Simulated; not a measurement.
**Work and stress of cleavage in ZnPS$_{3}$**

Method: DFT PBE+D3(BJ), scalar-relativistic, plane waves, PAW. The runs took a 420 eV cutoff, a Γ-centred 5×5×2 mesh and Gaussian smearing (0.05 eV). No spin polarisation. Energies are free energies at this smearing, counted from the undisturbed cell; pressure is positive in compression.

The undisturbed cell (relaxed at this level; it needn't be the usual structure):

```
Zn P S
1.0
    -2.96310    5.13318   -0.00024
    -5.92621    0.00000   -0.00048
     2.01206    0.00000   12.75583
Zn P S
4 4 12
Direct
  0.66513 0.66743 0.75000
  0.66513 0.16743 0.25000
  0.33487 0.33257 0.75000
  0.33487 0.83257 0.25000
  0.00000 0.47112 0.16364
  0.00000 0.97112 0.66364
  0.00000 0.02888 0.83636
  0.00000 0.52888 0.33636
  0.33318 0.45713 0.12372
  0.33318 0.95713 0.62372
  0.33318 0.70968 0.87628
  0.33318 0.20968 0.37628
  0.00000 0.37593 0.87549
  0.00000 0.87593 0.37549
  0.00000 0.12407 0.12451
  0.00000 0.62407 0.62451
  0.66682 0.04287 0.87628
  0.66682 0.54287 0.37628
  0.66682 0.79032 0.12372
  0.66682 0.29032 0.62372
```

The cut lies on the cell's a–b face, a (0 0 1) plane (indices in the standard cell, whose axes needn't be the Cartesian ones shown) of area 30.42 Å², between layers 3.16 Å apart. Vector c is lengthened by d along the normal with the atoms' Cartesian places fixed: one unrelaxed cut a cell. The traction is positive where the two halves pull on each other.

```csv
d (Å),energy (J/m²),traction (GPa)
-0.30,0.040,-3.17
-0.15,0.008,-1.23
0.00,0.000,0.03
0.25,0.017,1.13
0.50,0.050,1.50
0.75,0.089,1.52
1.00,0.125,1.39
1.50,0.185,1.01
2.00,0.228,0.70
3.00,0.277,0.33
4.50,0.308,0.13
6.00,0.321,0.06
```

Problem. What are the work of separation and the cleavage stress, and do they fit the universal binding curve?

Solution. The energy levels off near W ≈ 0.321 J/m² (the traction is down to 0.06 GPa), the energy of the two unrelaxed faces, 0.160 J/m² each on average. The largest sampled traction is 1.52 GPa at d = 0.75 Å, and a parabola through it and its two neighbours peaks at σ_max ≈ 1.53 GPa, d ≈ 0.65 Å. The curve E = W[1 − (1 + d/ℓ)exp(−d/ℓ)] peaks in traction at d = ℓ with σ_max = W/(eℓ); with 1 J/m² per Å = 10 GPa this W and σ_max give ℓ = 0.77 Å. A parabola through that curve at the same three d peaks at 0.80 Å, against 0.65 Å here, so the traction peaks closer in than on that curve. Real crystals break at far lower stress, because cracks concentrate it.

The crystal is built of layers, and the cut parts neighbours that are weakly bound, with dispersion added by D3.

The cut is rigid; relaxing the faces lowers these energies and usually the stresses.

Cost: 12 runs of about 5.9 core-minutes in all, on Intel Xeon Platinum 8581C (Emerald Rapids) (shared hosts).